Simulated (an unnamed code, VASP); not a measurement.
# CsI in VASP and in the unnamed code

Contents of INCAR:

```
SYSTEM = CsI
PREC     = Accurate       ! precision mode
ENCUT    = 600            ! plane-wave cutoff, eV
EDIFF    = 1E-7           ! SCF threshold, eV
ISMEAR   = -1             ! smearing method
SIGMA    = 0.05           ! smearing width, eV
LREAL    = .FALSE.        ! projectors in reciprocal space
LASPH    = .TRUE.         ! aspherical terms in the spheres
NELM     = 80             ! most SCF steps
ALGO     = Normal         ! electronic algorithm
ISIF     = 3              ! what is computed and relaxed
LWAVE    = .FALSE.        ! write WAVECAR
LCHARG   = .FALSE.        ! write CHGCAR
GGA      = RP             ! functional
IVDW     = 12             ! dispersion correction
IBRION   = 2              ! ionic algorithm
NSW      = 40             ! ionic steps
EDIFFG   = -0.01          ! ionic threshold
```

Contents of KPOINTS:

```
regular mesh
0
G
  6 6 6
  0 0 0
```

Contents of POSCAR:

```
CsI
1.0
    0.0000000000      3.9050812520      3.9050812520
    3.9050812520      0.0000000000      3.9050812520
    3.9050812520      3.9050812520      0.0000000000
Cs I
1 1
Direct
    0.0000000000      0.0000000000      0.0000000000
    0.5000000000      0.5000000000      0.5000000000
```

The input input.yaml:

```yaml
crystal:
  lattice:
    - [0.0, 3.905081252, 3.905081252]
    - [3.905081252, 0.0, 3.905081252]
    - [3.905081252, 3.905081252, 0.0]
  atoms:
    - { symbol: Cs, position: [0.0, 0.0, 0.0] }
    - { symbol: I, position: [0.5, 0.5, 0.5] }
hamiltonian:
  xc: rpbe
  pseudopotentials: { kind: paw }
  dispersion: d3bj
kpoints:
  mp_grid: { grid: [6, 6, 6] }
scf:
  occupations: { method: fermi_dirac, width: 0.05 }
output:
  forces: true
  stress: true
  eigenvalues: true
relax:
  f_tol: 0.01
  max_steps: 40
  cell: { stress_tol: 0.05 }
```

The cell comes from a database or a generator and needn't be the stable form of this composition.

Alike in both runs: task relaxation of cell and atoms; functional RPBE; dispersion D3(BJ); k mesh 6 × 6 × 6; occupations fermi-dirac, width 0.05 eV; no spin polarisation.

```csv
,VASP,unnamed code
version,VASP 6.6.1,unnamed code
potentials or method,"VASP PAW PBE potentials, release 64 (Cs_sv, I)",unnamed-code PAW
plane-wave cutoff (eV),600,420
valence electrons in the cell,16,26
```

The unnamed code gave:

| Property | Result |
| --- | --- |
| gap on the k mesh at the Fermi level, each at its own relaxed structure (eV) | 3.89 |
| relaxed volume (Å³/atom) | 40.60 |
| relaxed cell length with the largest relative difference (Å) | 4.861 |
| energy change over the relaxation (meV/atom) | -340 |

Problem. Estimate VASP's values.

Solution. gap on the k mesh at the Fermi level, each at its own relaxed structure (eV): 3.88; relaxed volume (Å³/atom): 40.72; relaxed cell length with the largest relative difference (Å): 4.865; energy change over the relaxation (meV/atom): -334.

The two sets of potentials don't hold the same shells in valence.

Caveats: the volume moved by over 15 %; spin-orbit coupling is left out, which moves the levels of the heavy elements; the PAW data sets were made with another functional, which shifts forces and pressure a little (VASP); the plane-wave basis is chosen anew once the cell has moved, so the energies of steps on either side of that aren't comparable (unnamed code); the PAW data sets come from PBE, with cores solved anew for the run's functional, which leaves a small shift of forces and pressure (unnamed code). A k mesh can miss the band edges.

Cost of the runs:

|  | VASP | unnamed code |
| --- | --- | --- |
| wall time | not given | 8.7 s |
| run on | 1 core | 2 threads |
| processor | Intel Xeon Platinum 8375C (Ice Lake) | Arm Neoverse V2 |
| launch command | `mpirun -np 1 vasp_std > vasp.out` | `dft run input.yaml --threads 2 --pin off --max-ram 5632MiB --backend cpu --events-out ev --progress --plain --runs-dir out` |

Each time is that of a single run on a host shared with other jobs, which can slow it. The unnamed code's time covers its whole relaxation, of 7 steps. The unnamed code was a development build.
